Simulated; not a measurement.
ZrB: single point with PBE

ZrB:

```
CELL_PARAMETERS angstrom
0.00000 2.32500 2.32500
2.32500 0.00000 2.32500
2.32500 2.32500 0.00000
ATOMIC_POSITIONS crystal
Zr 0.00000 0.00000 0.00000
B 0.50000 0.50000 0.50000
```

```json
{
 "Program": "unnamed code",
 "Task": "single point",
 "Functional": "PBE",
 "Potentials or basis": "all-electron LAPW, scalar-relativistic",
 "Cutoff": "245 eV (chosen from the basis error)",
 "Basis error allowed": "0.001 eV/atom",
 "k mesh": "10 × 10 × 10",
 "Occupations": "fermi-dirac, width 0.05 eV",
 "Spin": "no spin polarisation"
}
```

```json
{
 "Pressure": "34.7 GPa",
 "Band gap on the k mesh": "none (metal or under the smearing width)",
 "Loewdin charges": "Zr +0.58; B -0.56 e"
}
```

Levels at points of the mesh, in eV from the Fermi level:
```tsv
k point	band 16	band 17	band 18	band 19	band 20	band 21
(0.00, 0.00, 0.00)	1.93	1.93	1.93	3.71	3.71	3.82
(0.00, 0.00, -0.50)	-3.61	-1.41	-1.41	5.78	5.78	7.38
(0.00, -0.50, -0.50)	-1.11	-0.29	2.55	2.55	5.48	6.95
```

Run time: 8.3 s on 1 thread of Arm Neoverse V1 (shared host), peak memory 0.27 GiB.

Caveat: the pressure on the cell as given is tens of GPa.
